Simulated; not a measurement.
A (110) slab of MgTl (Pm-3m (No. 221)), 5 planes, outer planes MgTl (top) and MgTl (bottom), with 10 atoms (Mg5Tl5) in a surface cell of A = 18.558 Å², as cut from the bulk:

```xyz
10
Lattice="3.6225 0.0000 0.0000 0.0000 5.1230 0.0000 0.0000 0.0000 25.2459" Properties=species:S:1:pos:R:3 pbc="T T T"
Mg    0.0000    2.5615    7.5000
Tl    1.8112    0.0000    7.5000
Mg    0.0000    0.0000   10.0615
Tl    1.8112    2.5615   10.0615
Mg    0.0000    2.5615   12.6230
Tl    1.8112    0.0000   12.6230
Mg    0.0000    0.0000   15.1844
Tl    1.8112    2.5615   15.1844
Mg    0.0000    2.5615   17.7459
Tl    1.8112    0.0000   17.7459
```

Theory: DFT PBEsol, scalar-relativistic, plane waves, PAW. Plane waves to 420 eV, a k mesh through Γ of 10×7×1 on the computed 10-atom cell and Gaussian smearing (0.10 eV); no spin polarisation.

Against the same 10 atoms in the bulk, the slab as cut lies 1.159 eV higher and the relaxed slab 1.131 eV higher.

Task: Work out the surface energy before and after relaxation.

Result: The slab has two faces, so γ = (E_slab − N·E_bulk)/(2A), the mean of both. As cut: 1.159/(2 × 18.558) = 0.0312 eV/Å², and 1 eV/Å² = 16.02 J/m², so γ = 0.50 J/m². Relaxed: 1.131/(2 × 18.558) = 0.0305 eV/Å² = 0.49 J/m². Relaxation recovers 2 % of the cost of cutting.

Task: What is the ideal work of this cut, per area?

Result: Griffith's ideal work is 2γ: 1.00 J/m² if the new faces stay rigid, 0.98 J/m² if they relax. One thickness was run, 5 planes, so γ can still shift with it.

Wall times, where recorded: PBEsol cell relaxation (2 atoms), 15 s on one thread of Arm Neoverse V1; PBEsol single point (2 runs, 2 to 10 atoms), 16 to 74 s each on one thread (processor not recorded); PBEsol relaxation (10 atoms), 3.4 min on one thread (processor not recorded). This isn't a like-for-like benchmark. Some hosts were shared with other jobs. The program was a development build.
